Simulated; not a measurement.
Input, command and steps of a relaxation.

```yaml
crystal:
  lattice:
    - [0.0, 7.3617871071, -7.4744493696]
    - [6.375494652, -3.6808935536, -7.4744493696]
    - [-6.375494652, -3.6808935536, -7.4744493696]
  atoms:
    - { symbol: Ta, position: [0.9993225509, 0.2493225509, 0.7493225509], spin: 0.143 }
    - { symbol: W, position: [0.2493225509, 0.9993225509, 0.7493225509] }
    - { symbol: W, position: [0.4993225509, 0.7493225509, 0.7493225509] }
    - { symbol: W, position: [0.9993225509, 0.4993225509, 0.4993225509] }
    - { symbol: W, position: [0.7493225509, 0.4993225509, 0.7493225509] }
    - { symbol: W, position: [0.2493225509, 0.2493225509, 0.4993225509] }
    - { symbol: W, position: [0.4993225509, 0.9993225509, 0.4993225509] }
    - { symbol: W, position: [0.9993225509, 0.7493225509, 0.2493225509] }
    - { symbol: W, position: [0.7493225509, 0.7493225509, 0.4993225509] }
    - { symbol: W, position: [0.2493225509, 0.4993225509, 0.2493225509] }
    - { symbol: W, position: [0.4993225509, 0.2493225509, 0.2493225509] }
    - { symbol: W, position: [0.9993225509, 0.9993225509, 0.9993225509] }
    - { symbol: W, position: [0.7493225509, 0.9993225509, 0.2493225509] }
    - { symbol: W, position: [0.2493225509, 0.7493225509, 0.9993225509] }
    - { symbol: W, position: [0.4993225509, 0.4993225509, 0.9993225509] }
    - { symbol: W, position: [0.7493225509, 0.2493225509, 0.9993225509] }
    - { symbol: S, position: [0.5959257297, 0.8459257297, 0.3459257297] }
    - { symbol: S, position: [0.8459257297, 0.5959257297, 0.3459257297] }
    - { symbol: S, position: [0.0959257297, 0.3459257297, 0.3459257297] }
    - { symbol: S, position: [0.5959257297, 0.0959257297, 0.0959257297] }
    - { symbol: S, position: [0.3459257297, 0.0959257297, 0.3459257297] }
    - { symbol: S, position: [0.8459257297, 0.8459257297, 0.0959257297] }
    - { symbol: S, position: [0.0959257297, 0.5959257297, 0.0959257297] }
    - { symbol: S, position: [0.5959257297, 0.3459257297, 0.8459257297] }
    - { symbol: S, position: [0.3459257297, 0.3459257297, 0.0959257297] }
    - { symbol: S, position: [0.8459257297, 0.0959257297, 0.8459257297], spin: 0.143 }
    - { symbol: S, position: [0.0959257297, 0.8459257297, 0.8459257297] }
    - { symbol: S, position: [0.5959257297, 0.5959257297, 0.5959257297] }
    - { symbol: S, position: [0.3459257297, 0.5959257297, 0.8459257297] }
    - { symbol: S, position: [0.8459257297, 0.3459257297, 0.5959257297], spin: 0.143 }
    - { symbol: S, position: [0.0959257297, 0.0959257297, 0.5959257297], spin: 0.143 }
    - { symbol: S, position: [0.3459257297, 0.8459257297, 0.5959257297] }
    - { symbol: S, position: [0.7360517194, 0.9860517194, 0.4860517194] }
    - { symbol: S, position: [0.9860517194, 0.7360517194, 0.4860517194] }
    - { symbol: S, position: [0.2360517194, 0.4860517194, 0.4860517194] }
    - { symbol: S, position: [0.7360517194, 0.2360517194, 0.2360517194] }
    - { symbol: S, position: [0.4860517194, 0.2360517194, 0.4860517194] }
    - { symbol: S, position: [0.9860517194, 0.9860517194, 0.2360517194] }
    - { symbol: S, position: [0.2360517194, 0.7360517194, 0.2360517194] }
    - { symbol: S, position: [0.7360517194, 0.4860517194, 0.9860517194] }
    - { symbol: S, position: [0.4860517194, 0.4860517194, 0.2360517194] }
    - { symbol: S, position: [0.9860517194, 0.2360517194, 0.9860517194], spin: 0.143 }
    - { symbol: S, position: [0.2360517194, 0.9860517194, 0.9860517194] }
    - { symbol: S, position: [0.7360517194, 0.7360517194, 0.7360517194] }
    - { symbol: S, position: [0.4860517194, 0.7360517194, 0.9860517194] }
    - { symbol: S, position: [0.9860517194, 0.4860517194, 0.7360517194], spin: 0.143 }
    - { symbol: S, position: [0.2360517194, 0.2360517194, 0.7360517194], spin: 0.143 }
    - { symbol: S, position: [0.4860517194, 0.9860517194, 0.7360517194] }
  host:
    lattice:
      - [1.593873663, 0.9202233884, 7.4744493696]
      - [-1.593873663, 0.9202233884, 7.4744493696]
      - [0.0, -1.8404467768, 7.4744493696]
    atoms:
      - { symbol: W, position: [0.0006774491, 0.0006774491, 0.0006774491] }
      - { symbol: S, position: [0.4040742703, 0.4040742703, 0.4040742703] }
      - { symbol: S, position: [0.2639482806, 0.2639482806, 0.2639482806] }
basis:
  ecutwfc: 420
  xc_grid: 2
kpoints:
  mp_grid: { grid: [2, 2, 2], shift: [0.5, 0.5, 0.5] }
hamiltonian:
  xc: pbe
scf:
  occupations: { method: gaussian, width: 0.01 }
output:
  forces: true
  stress: false
  eigenvalues: true
  populations: true
  charged_corrections:
    defect_position: [0.99932255, 0.24932255, 0.74932255]
    epsilon: [[11.5894, 0.0, 0.0], [0.0, 11.5894, 0.0], [0.0, 0.0, 3.2073]]
  write_density: true
  write_potential: true
  elf: true
  volumetric_format: npy
magnetization:
  spin_polarized: true
relax:
  adjacent_minimum: "off"
  f_tol: 0.025
  max_steps: 45
```

```bash
dft run input.yaml --threads 4 --pin off --max-ram 6144MiB --backend cpu --events-out ev --progress --plain --runs-dir out
```

Level of theory: DFT PBE, scalar-relativistic, plane waves, PAW.

The cell holds a point defect: Ta on a W site (a), neutral.

Of 5 frames 4 are shown, positions in Å and forces in eV/Å; the SCF threshold varies from step to step.

```xyz
48
Lattice="0.0000 7.3618 -7.4744 6.3755 -3.6809 -7.4744 -6.3755 -3.6809 -7.4744" Properties=species:S:1:pos:R:3:forces:R:3 pbc="T T T" step=1 free_energy_over_end_meV_per_atom=1.62
Ta   -3.1877    3.6809  -14.9337    0.0000    0.0000    0.0013
W     1.5939   -4.6011  -14.9337   -0.0646    0.1996    0.0005
W     0.0000   -1.8404  -14.9337    0.0171    0.0099   -0.0006
W     0.0000    3.6809  -14.9337    0.2052   -0.0439    0.0005
W    -1.5939    0.9202  -14.9337    0.1406   -0.1558    0.0005
W    -1.5939   -0.9202   -7.4593    0.0646    0.1996    0.0005
W     3.1877   -1.8404  -14.9337    0.0000   -0.0126   -0.0031
W     3.1877    3.6809  -14.9337    0.0000   -0.0198   -0.0006
W     1.5939    0.9202  -14.9337   -0.0110    0.0063   -0.0031
W     1.5939   -0.9202   -7.4593   -0.0976   -0.0564    0.0041
W     0.0000    1.8404   -7.4593   -0.0171    0.0099   -0.0006
W     0.0000    0.0000  -22.4082   -0.2052   -0.0439    0.0005
W     4.7816    0.9202  -14.9337    0.0110    0.0063   -0.0031
W    -1.5939   -4.6011  -14.9337    0.0976   -0.0564    0.0041
W    -3.1877   -1.8404  -14.9337    0.0000    0.1127    0.0041
W    -4.7816    0.9202  -14.9337   -0.1406   -0.1558    0.0005
S     3.1877    0.0000  -13.3627    0.0000    0.0000   -0.0445
S     1.5939    2.7607  -13.3627    0.0109   -0.0040   -0.0815
S     0.0000   -1.8404   -5.8882    0.0157    0.0090   -0.0839
S     0.0000    3.6809   -5.8882   -0.0090   -0.0075   -0.0815
S    -1.5939    0.9202   -5.8882    0.0020    0.0115   -0.0815
S     4.7816    2.7607  -13.3627   -0.0109   -0.0040   -0.0815
S     3.1877   -1.8404   -5.8882    0.0000   -0.0082   -0.0622
S    -3.1877    0.0000  -13.3627    0.0000   -0.0181   -0.0839
S     1.5939    0.9202   -5.8882   -0.0071    0.0041   -0.0622
S    -4.7816    2.7607  -13.3627   -0.3948   -0.2280    0.2256
S     0.0000   -5.5213  -13.3627   -0.0157    0.0090   -0.0839
S     0.0000    0.0000  -13.3627    0.0090   -0.0075   -0.0815
S    -1.5939   -2.7607  -13.3627    0.0071    0.0041   -0.0622
S    -1.5939    2.7607  -13.3627    0.3948   -0.2280    0.2256
S    -3.1877   -1.8404   -5.8882    0.0000    0.4559    0.2256
S     1.5939   -2.7607  -13.3627   -0.0020    0.0115   -0.0815
S     3.1877    0.0000  -16.5047    0.0000    0.0000    0.0457
S     1.5939    2.7607  -16.5047    0.0120   -0.0047    0.0821
S     0.0000   -1.8404   -9.0303    0.0151    0.0087    0.0828
S     0.0000    3.6809   -9.0303   -0.0101   -0.0081    0.0821
S    -1.5939    0.9202   -9.0303    0.0020    0.0128    0.0821
S     4.7816    2.7607  -16.5047   -0.0120   -0.0047    0.0821
S     3.1877   -1.8404   -9.0303    0.0000   -0.0094    0.0606
S    -3.1877    0.0000  -16.5047    0.0000   -0.0174    0.0828
S     1.5939    0.9202   -9.0303   -0.0082    0.0047    0.0606
S    -4.7816    2.7607  -16.5047   -0.3954   -0.2283   -0.2262
S     0.0000   -5.5213  -16.5047   -0.0151    0.0087    0.0828
S     0.0000    0.0000  -16.5047    0.0101   -0.0081    0.0821
S    -1.5939   -2.7607  -16.5047    0.0082    0.0047    0.0606
S    -1.5939    2.7607  -16.5047    0.3954   -0.2283   -0.2262
S    -3.1877   -1.8404   -9.0303    0.0000    0.4566   -0.2262
S     1.5939   -2.7607  -16.5047   -0.0020    0.0128    0.0821
48
Lattice="0.0000 7.3618 -7.4744 6.3755 -3.6809 -7.4744 -6.3755 -3.6809 -7.4744" Properties=species:S:1:pos:R:3:forces:R:3 pbc="T T T" step=2 free_energy_over_end_meV_per_atom=1.61
Ta   -3.1877    3.6809  -14.9337    0.0000    0.0000   -0.0014
W     1.5760   -4.5493  -14.9337    0.2167   -0.2987   -0.0005
W     0.0052   -1.8374  -14.9337    0.0989    0.0571    0.0000
W     0.0538    3.6704  -14.9337   -0.3670   -0.0384   -0.0005
W    -1.5579    0.8789  -14.9337   -0.1503    0.3370   -0.0005
W    -1.5760   -0.8684   -7.4593   -0.2167   -0.2987   -0.0005
W     3.1877   -1.8250  -14.9341    0.0000   -0.0346    0.0007
W     3.1877    3.6749  -14.9337    0.0000   -0.1142    0.0000
W     1.6072    0.9125  -14.9341   -0.0299    0.0173    0.0007
W     1.5930   -0.9207   -7.4589   -0.0308   -0.0178   -0.0001
W    -0.0052    1.8435   -7.4592   -0.0989    0.0571    0.0000
W    -0.0538   -0.0104  -22.4082    0.3670   -0.0384   -0.0005
W     4.7683    0.9125  -14.9341    0.0299    0.0173    0.0007
W    -1.5930   -4.6016  -14.9333    0.0308   -0.0178   -0.0001
W    -3.1877   -1.8394  -14.9333    0.0000    0.0356   -0.0001
W    -4.8176    0.8789  -14.9337    0.1503    0.3370   -0.0005
S     3.1877    0.0000  -13.3526    0.0000    0.0000   -0.0516
S     1.6209    2.7416  -13.3551   -0.0293    0.0973   -0.0148
S     0.0029   -1.8388   -5.9008    0.0214    0.0123    0.1044
S    -0.0300    3.6670   -5.8807    0.0989   -0.0233   -0.0148
S    -1.5969    0.9531   -5.8807    0.0697   -0.0740   -0.0148
S     4.7546    2.7416  -13.3551    0.0293    0.0973   -0.0148
S     3.1877   -1.8446   -5.8951    0.0000    0.0543    0.0960
S    -3.1877   -0.0033  -13.3753    0.0000   -0.0247    0.1044
S     1.5902    0.9223   -5.8951    0.0470   -0.0271    0.0960
S    -4.8473    2.7227  -13.3694    0.2146    0.1239   -0.0138
S    -0.0029   -5.5197  -13.3753   -0.0214    0.0123    0.1044
S     0.0300   -0.0139  -13.3551   -0.0989   -0.0233   -0.0148
S    -1.5902   -2.7586  -13.3695   -0.0470   -0.0271    0.0960
S    -1.5282    2.7227  -13.3694   -0.2146    0.1239   -0.0138
S    -3.1877   -1.7646   -5.8950    0.0000   -0.2477   -0.0138
S     1.5969   -2.7278  -13.3551   -0.0697   -0.0740   -0.0148
S     3.1877    0.0000  -16.5154    0.0000    0.0000    0.0502
S     1.6210    2.7418  -16.5124   -0.0304    0.0976    0.0147
S     0.0031   -1.8386   -9.0175    0.0206    0.0119   -0.1046
S    -0.0299    3.6668   -9.0380    0.0997   -0.0225    0.0147
S    -1.5966    0.9531   -9.0380    0.0693   -0.0751    0.0147
S     4.7545    2.7418  -16.5124    0.0304    0.0976    0.0147
S     3.1877   -1.8445   -9.0230    0.0000    0.0542   -0.0942
S    -3.1877   -0.0036  -16.4920    0.0000   -0.0237   -0.1046
S     1.5904    0.9222   -9.0230    0.0469   -0.0271   -0.0942
S    -4.8474    2.7227  -16.4980    0.2147    0.1240    0.0136
S    -0.0031   -5.5195  -16.4920   -0.0206    0.0119   -0.1046
S     0.0299   -0.0141  -16.5124   -0.0997   -0.0225    0.0147
S    -1.5904   -2.7587  -16.4975   -0.0469   -0.0271   -0.0942
S    -1.5281    2.7227  -16.4980   -0.2147    0.1240    0.0136
S    -3.1877   -1.7645   -9.0236    0.0000   -0.2479    0.0136
S     1.5966   -2.7278  -16.5124   -0.0693   -0.0751    0.0147
48
Lattice="0.0000 7.3618 -7.4744 6.3755 -3.6809 -7.4744 -6.3755 -3.6809 -7.4744" Properties=species:S:1:pos:R:3:forces:R:3 pbc="T T T" step=4 free_energy_over_end_meV_per_atom=0.00
Ta   -3.1877    3.6809  -14.9337    0.0000    0.0000   -0.0002
W     1.5888   -4.5801  -14.9337   -0.0028    0.0003   -0.0003
W     0.0023   -1.8391  -14.9337   -0.0243   -0.0140   -0.0001
W     0.0207    3.6748  -14.9337    0.0016    0.0023   -0.0003
W    -1.5782    0.9054  -14.9337   -0.0012   -0.0026   -0.0003
W    -1.5888   -0.8993   -7.4592    0.0028    0.0003   -0.0003
W     3.1877   -1.8359  -14.9340    0.0000   -0.0084   -0.0005
W     3.1877    3.6783  -14.9337    0.0000    0.0281   -0.0001
W     1.5978    0.9180  -14.9340   -0.0073    0.0042   -0.0005
W     1.5901   -0.9224   -7.4589    0.0115    0.0066    0.0000
W    -0.0023    1.8418   -7.4593    0.0243   -0.0140   -0.0001
W    -0.0207   -0.0061  -22.4081   -0.0016    0.0023   -0.0003
W     4.7777    0.9180  -14.9340    0.0073    0.0042   -0.0005
W    -1.5901   -4.6033  -14.9334   -0.0115    0.0066    0.0000
W    -3.1877   -1.8361  -14.9334    0.0000   -0.0132    0.0000
W    -4.7973    0.9054  -14.9337    0.0012   -0.0026   -0.0003
S     3.1877    0.0000  -13.3627    0.0000    0.0000    0.0128
S     1.6056    2.7561  -13.3625   -0.0063   -0.0038    0.0065
S     0.0009   -1.8399   -5.8933   -0.0078   -0.0045   -0.0013
S    -0.0099    3.6730   -5.8881   -0.0001    0.0074    0.0065
S    -1.5920    0.9327   -5.8881   -0.0065   -0.0036    0.0065
S     4.7699    2.7561  -13.3625    0.0063   -0.0038    0.0065
S     3.1877   -1.8399   -5.8912    0.0000   -0.0099   -0.0001
S    -3.1877   -0.0010  -13.3677    0.0000    0.0090   -0.0013
S     1.5944    0.9199   -5.8912   -0.0086    0.0049   -0.0001
S    -4.8181    2.7396  -13.3576    0.0056    0.0032   -0.0072
S    -0.0009   -5.5208  -13.3677    0.0078   -0.0045   -0.0013
S     0.0099   -0.0079  -13.3625    0.0001    0.0074    0.0065
S    -1.5944   -2.7610  -13.3656    0.0086    0.0049   -0.0001
S    -1.5574    2.7396  -13.3576   -0.0056    0.0032   -0.0072
S    -3.1877   -1.7983   -5.8832    0.0000   -0.0065   -0.0072
S     1.5920   -2.7482  -13.3625    0.0065   -0.0036    0.0065
S     3.1877    0.0000  -16.5053    0.0000    0.0000   -0.0127
S     1.6057    2.7563  -16.5050   -0.0061   -0.0039   -0.0064
S     0.0010   -1.8399   -9.0251   -0.0076   -0.0044    0.0014
S    -0.0097    3.6729   -9.0306   -0.0003    0.0072   -0.0064
S    -1.5918    0.9326   -9.0306   -0.0064   -0.0033   -0.0064
S     4.7698    2.7563  -16.5050    0.0061   -0.0039   -0.0064
S     3.1877   -1.8397   -9.0270    0.0000   -0.0097    0.0009
S    -3.1877   -0.0012  -16.4995    0.0000    0.0088    0.0014
S     1.5945    0.9198   -9.0270   -0.0084    0.0048    0.0009
S    -4.8182    2.7396  -16.5098    0.0053    0.0030    0.0075
S    -0.0010   -5.5208  -16.4995    0.0076   -0.0044    0.0014
S     0.0097   -0.0080  -16.5050    0.0003    0.0072   -0.0064
S    -1.5945   -2.7610  -16.5015    0.0084    0.0048    0.0009
S    -1.5573    2.7396  -16.5098   -0.0053    0.0030    0.0075
S    -3.1877   -1.7982   -9.0354    0.0000   -0.0061    0.0075
S     1.5918   -2.7483  -16.5050    0.0064   -0.0033   -0.0064
48
Lattice="0.0000 7.3618 -7.4744 6.3755 -3.6809 -7.4744 -6.3755 -3.6809 -7.4744" Properties=species:S:1:pos:R:3:forces:R:3 pbc="T T T" step=5 free_energy_over_end_meV_per_atom=0.00
Ta   -3.1877    3.6809  -14.9337    0.0000    0.0000   -0.0001
W     1.5889   -4.5802  -14.9337   -0.0006   -0.0005   -0.0001
W     0.0017   -1.8395  -14.9337   -0.0019   -0.0011    0.0001
W     0.0207    3.6748  -14.9337   -0.0001    0.0008   -0.0001
W    -1.5782    0.9054  -14.9337   -0.0008   -0.0003   -0.0001
W    -1.5889   -0.8993   -7.4593    0.0006   -0.0005   -0.0001
W     3.1877   -1.8362  -14.9341    0.0000    0.0007   -0.0001
W     3.1877    3.6789  -14.9337    0.0000    0.0022    0.0001
W     1.5975    0.9181  -14.9341    0.0006   -0.0003   -0.0001
W     1.5904   -0.9223   -7.4588    0.0022    0.0013    0.0001
W    -0.0017    1.8414   -7.4592    0.0019   -0.0011    0.0001
W    -0.0207   -0.0061  -22.4082    0.0001    0.0008   -0.0001
W     4.7780    0.9181  -14.9341   -0.0006   -0.0003   -0.0001
W    -1.5904   -4.6031  -14.9333   -0.0022    0.0013    0.0001
W    -3.1877   -1.8364  -14.9333    0.0000   -0.0026    0.0001
W    -4.7973    0.9054  -14.9337    0.0008   -0.0003   -0.0001
S     3.1877    0.0000  -13.3621    0.0000    0.0000   -0.0016
S     1.6052    2.7560  -13.3622   -0.0003   -0.0008   -0.0004
S     0.0004   -1.8402   -5.8935   -0.0013   -0.0007    0.0007
S    -0.0097    3.6735   -5.8878   -0.0005    0.0007   -0.0004
S    -1.5923    0.9324   -5.8878   -0.0008    0.0001   -0.0004
S     4.7703    2.7560  -13.3622    0.0003   -0.0008   -0.0004
S     3.1877   -1.8403   -5.8910    0.0000   -0.0015    0.0009
S    -3.1877   -0.0005  -13.3679    0.0000    0.0015    0.0007
S     1.5940    0.9201   -5.8910   -0.0013    0.0008    0.0009
S    -4.8177    2.7398  -13.3581    0.0011    0.0006    0.0006
S    -0.0004   -5.5211  -13.3679    0.0013   -0.0007    0.0007
S     0.0097   -0.0074  -13.3622    0.0005    0.0007   -0.0004
S    -1.5940   -2.7607  -13.3654    0.0013    0.0008    0.0009
S    -1.5577    2.7398  -13.3581   -0.0011    0.0006    0.0006
S    -3.1877   -1.7987   -5.8836    0.0000   -0.0013    0.0006
S     1.5923   -2.7485  -13.3622    0.0008    0.0001   -0.0004
S     3.1877    0.0000  -16.5059    0.0000    0.0000    0.0015
S     1.6052    2.7562  -16.5054   -0.0002   -0.0006    0.0004
S     0.0006   -1.8401   -9.0248   -0.0010   -0.0006   -0.0007
S    -0.0096    3.6733   -9.0309   -0.0004    0.0005    0.0004
S    -1.5921    0.9323   -9.0309   -0.0006    0.0001    0.0004
S     4.7702    2.7562  -16.5054    0.0002   -0.0006    0.0004
S     3.1877   -1.8401   -9.0270    0.0000   -0.0013   -0.0006
S    -3.1877   -0.0007  -16.4993    0.0000    0.0012   -0.0007
S     1.5942    0.9201   -9.0270   -0.0011    0.0007   -0.0006
S    -4.8178    2.7398  -16.5094    0.0011    0.0006   -0.0006
S    -0.0006   -5.5210  -16.4993    0.0010   -0.0006   -0.0007
S     0.0096   -0.0076  -16.5054    0.0004    0.0005    0.0004
S    -1.5942   -2.7608  -16.5015    0.0011    0.0007   -0.0006
S    -1.5577    2.7398  -16.5094   -0.0011    0.0006   -0.0006
S    -3.1877   -1.7987   -9.0350    0.0000   -0.0012   -0.0006
S     1.5921   -2.7486  -16.5054    0.0006    0.0001    0.0004
```

It took 3.5 min on 4 threads of Intel(R) Xeon(R) Platinum 8559C (Emerald Rapids), on a shared host, peak memory 4.7 GiB.

Spin-orbit coupling is left out, which matters for the bands of heavy elements.